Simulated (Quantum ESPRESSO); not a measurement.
Set up this calculation in Quantum ESPRESSO 7.5, as the native input.

| Item | Value |
| --- | --- |
| Task | single point |
| Functional | PBE0 |
| Potentials or basis | SG15 PBE 1.2 |
| Cutoff | 1197 eV |
| Density cutoff | 4789 eV |
| k mesh | 6 × 6 × 6 |
| Occupations | fixed |
| Spin | no spin polarisation |
| q mesh for exact exchange | 6 × 6 × 6 |
| Cutoff for exact exchange | 2394.6 eV |
| Mixing beta | 0.5 |
| Most SCF iterations | 120 |
| SCF threshold | 1e-07 Ry |

Crystal: KF (Carobbiite).

```xyz
2
Lattice="0.0000 2.6719 2.6719 2.6719 0.0000 2.6719 2.6719 2.6719 0.0000" Properties=species:S:1:pos:R:3 pbc="T T T"
K     0.0000    0.0000    0.0000
F     2.6719    2.6719    2.6719
```

One way to write it, as run:

pw.in

```
&CONTROL
  calculation = 'scf'
  prefix = 'pwscf'
  outdir = './tmp'
  pseudo_dir = './pseudo'
  tprnfor = .true.
  disk_io = 'nowf'
/
&SYSTEM
  ibrav = 0
  nat = 2
  ntyp = 2
  ecutwfc = 88
  nbnd = 12
  input_dft = 'pbe0'
  occupations = 'fixed'
  nqx1 = 6
  nqx2 = 6
  nqx3 = 6
  ecutfock = 176
/
&ELECTRONS
  conv_thr = 1d-07
  electron_maxstep = 120
  mixing_beta = 0.5
  adaptive_thr = .true.
/
ATOMIC_SPECIES
K     39.0983 K_ONCV_PBE-1.2.upf
F     18.9984 F_ONCV_PBE-1.2.upf
CELL_PARAMETERS angstrom
   0.0000000000    2.6718500000    2.6718500000
   2.6718500000    0.0000000000    2.6718500000
   2.6718500000    2.6718500000    0.0000000000
ATOMIC_POSITIONS crystal
K      0.0000000000    0.0000000000    0.0000000000
F      0.5000000000    0.5000000000    0.5000000000
K_POINTS automatic
6 6 6 0 0 0
```

Potentials or basis: SG15 PBE 1.2.

Command:

```console
$ OMP_NUM_THREADS=1 mpirun -n 4 pw.x -nk 4 -in pw.in > pw.out
```

It gave:

```json
{
 "Band gap on the k mesh": "8.93 eV, direct"
}
```

It took 4.1 min on 4 MPI ranks on Arm Neoverse V2, on a shared host, peak memory 5.6 GiB a rank.
